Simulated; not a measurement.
# TaAs2: tests of the settings

The task here is to estimate one member of a computed series from the others.

Method: DFT PBE, scalar-relativistic, plane waves, PAW for the base; runs at other levels say so in their headings and inputs.

1 further run of the same task is left out (set aside as unsound or not needed).

**The system as given**

Symmetry: C2/m, No. 12, monoclinic system. Conventional cell: a = 9.367 Å, b = 3.420 Å, c = 7.801 Å, α = 90.00°, β = 119.78°, γ = 90.00°. Around Ta (site symmetry m) lie 8 As at 2.67 to 2.74 Å and 1 Ta at 3.02 Å. As (site symmetry m) is surrounded by 1 As at 2.43 Å and 3 Ta at 2.67 Å. As (site symmetry m) has 5 Ta at 2.71 to 2.74 Å and 1 As at 2.96 Å as nearest neighbours.

Coordinates:

```xyz
6
Lattice="4.6837 -1.7100 0.0000 4.6837 1.7100 0.0000 -3.8746 0.0000 6.7703" Properties=species:S:1:pos:R:3 pbc="T T T"
Ta    4.7777    0.0000    5.4422
Ta    0.7152    0.0000    1.3281
As   -0.7360    0.0000    3.5736
As    6.2289    0.0000    3.1967
As    2.1033    0.0000    6.0532
As    3.3896    0.0000    0.7171
```

The structure comes from the Materials Project (structure only); it is used as listed.

**The base input**

Contents of input.yaml:

```yaml
crystal:
  lattice:
    - [4.683749572, -1.7099525662, 0.0]
    - [4.683749572, 1.7099525662, 0.0]
    - [-3.8745662758, 0.0, 6.7702717248]
  atoms:
    - { symbol: Ta, position: [0.84251006, 0.84251006, 0.80383671] }
    - { symbol: Ta, position: [0.15748994, 0.15748994, 0.19616329] }
    - { symbol: As, position: [0.13975319, 0.13975319, 0.52783753] }
    - { symbol: As, position: [0.86024681, 0.86024681, 0.47216247] }
    - { symbol: As, position: [0.5943456, 0.5943456, 0.89408287] }
    - { symbol: As, position: [0.4056544, 0.4056544, 0.10591713] }
basis:
  ecutwfc: 420
kpoints:
  mp_grid: { grid: [12, 12, 6] }
hamiltonian:
  xc: pbe
scf:
  occupations: { method: gaussian, width: 0.1 }
output:
  forces: true
  stress: true
  eigenvalues: true
  populations: true
```

Its results, from an earlier run: -6548.6442 eV/atom at zero smearing, pressure 2.12 GPa, largest force 0.204 eV/Å, no gap on the mesh, in 8 SCF cycles and 46 s.

Set-up of the first run:

Contents of input.yaml:

```yaml
crystal:
  lattice:
    - [4.683749572, -1.7099525662, 0.0]
    - [4.683749572, 1.7099525662, 0.0]
    - [-3.8745662758, 0.0, 6.7702717248]
  atoms:
    - { symbol: Ta, position: [0.84251006, 0.84251006, 0.80383671] }
    - { symbol: Ta, position: [0.15748994, 0.15748994, 0.19616329] }
    - { symbol: As, position: [0.13975319, 0.13975319, 0.52783753] }
    - { symbol: As, position: [0.86024681, 0.86024681, 0.47216247] }
    - { symbol: As, position: [0.5943456, 0.5943456, 0.89408287] }
    - { symbol: As, position: [0.4056544, 0.4056544, 0.10591713] }
basis:
  ecutwfc: 420
kpoints:
  mp_grid: { grid: [12, 12, 6] }
hamiltonian:
  xc: lda
scf:
  occupations: { method: gaussian, width: 0.1 }
output:
  forces: true
  stress: true
  eigenvalues: true
  write_density: true
  write_potential: true
  elf: true
  volumetric_format: npy
relax:
  adjacent_minimum: "off"
  f_tol: 0.01
  max_steps: 60
  cell: { stress_tol: 0.05 }
```

Command:

```sh
$ dft run input.yaml --threads 1 --pin off --max-ram 2560MiB --backend cpu --events-out ev --progress --plain --runs-dir out
```

Among the steps run: Relaxing with functional LDA; Relaxation, functional: PBEsol; Relaxing with functional PBE; Relaxing with functional r2SCAN.

One of the session's tables, all rows but one given; the rest of the session is left out.

It belongs to the step «What the functional of a full relaxation changes». 

| functional | a (Å) | b (Å) | c (Å) | volume (Å³/atom) |
| --- | --- | --- | --- | --- |
| LDA | 9.270 | 3.348 | 7.693 | 17.29 |
| PBEsol | 9.333 | 3.369 | 7.746 | 17.64 |
| PBE | 9.436 | 3.419 | 7.839 | 18.31 |
| r2SCAN | ? | ? | ? | ? |

Q: Estimate the row for r2SCAN from the others.

**Answer.** a (Å): 9.363; b (Å): 3.417; c (Å): 7.800; volume (Å³/atom): 18.05. In the column «a (Å)» it lies between PBEsol (9.333) and PBE (9.436).

Wall times with 6 atoms in the input, where recorded: PBE single point, 46 s; PBE cell relaxation, 3.6 min; PBEsol cell relaxation, 4.8 min; LDA cell relaxation, 5.7 min; r2SCAN cell relaxation, 5.9 min. They ran on one thread of Intel Xeon 6975P-C (Granite Rapids). The times give a sense of scale, and aren't a controlled comparison. The hosts were shared with other jobs. The program was a development build.
